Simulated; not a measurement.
Debugging a calculation of WS2

The input below was meant for crystalline WS2, with PBE, plane waves and PAW.

```yaml
crystal:
  lattice:
    - [3.1829541699, 0.0, 0.0]
    - [-1.591477085, 2.7565191702, 0.0]
    - [0.0, 0.0, 28.53221786]
  atoms:
    - { symbol: W, position: [0.6666666667, 0.3333333333, 0.65928643] }
    - { symbol: W, position: [0.3333333333, 0.6666666667, 0.88553378] }
    - { symbol: W, position: [0.3333333333, 0.6666666667, 0.43436168] }
    - { symbol: S, position: [0.6666666667, 0.3333333333, 0.94018573] }
    - { symbol: S, position: [0.6666666667, 0.3333333333, 0.48903042] }
    - { symbol: S, position: [0.3333333333, 0.6666666667, 0.71395221] }
    - { symbol: S, position: [0.6666666667, 0.3333333333, 0.83084828] }
    - { symbol: S, position: [0.6666666667, 0.3333333333, 0.37971025] }
    - { symbol: S, position: [0.3333333333, 0.6666666667, 0.60462521] }
basis:
  ecutwfc: 420
kpoints:
  mp_grid: { grid: [12, 12, 1] }
hamiltonian:
  xc: pbe
  hubbard: { sites: [{ species: S, l: d, u_eff: 4.0 }] }
scf:
  occupations: { method: gaussian, width: 0.02 }
output:
  forces: true
  stress: true
  eigenvalues: true
```

Command:

```bash
dft run input.yaml --threads 2 --pin off --max-ram 5120MiB --backend cpu --events-out ev --progress --plain --runs-dir out
```

From the log:

```text
Error: inconsistent input (hamiltonian.hubbard.sites[].l, hamiltonian.hubbard.sites[].shell): the file of S doesn't list 3d, and it can't be added: PBE doesn't bind the shell 3d of the free atom, whose level lies at +0.71 eV. Type an atom or ion with it (hamiltonian.pseudopotentials.projection_atoms), take another file or name another shell
```

Problem. Which fault does the input hold?
A. A smearing that washes the moments out
B. Cartesian positions typed as fractional ones
C. An unconverged density accepted at the iteration limit
D. A Hubbard U on a shell that the atom lacks
E. An atom listed twice

Solution. D. The term needs an orbital to project on. The cure is the entry removed.

The change to the input:

```diff
 hamiltonian:
-  hubbard: { sites: [{ species: S, l: d, u_eff: 4.0 }] }
```

With the mended input the run converges and gives a gap on the mesh of 1.34 eV, a largest force of 0.266 eV/Å.

The mended run took 25 s on 2 threads of Intel(R) Xeon(R) Processor @ 2.50GHz (Skylake/Cascade Lake), on a shared host, peak memory 0.58 GiB.

This form isn't the usual stable structure of the compound.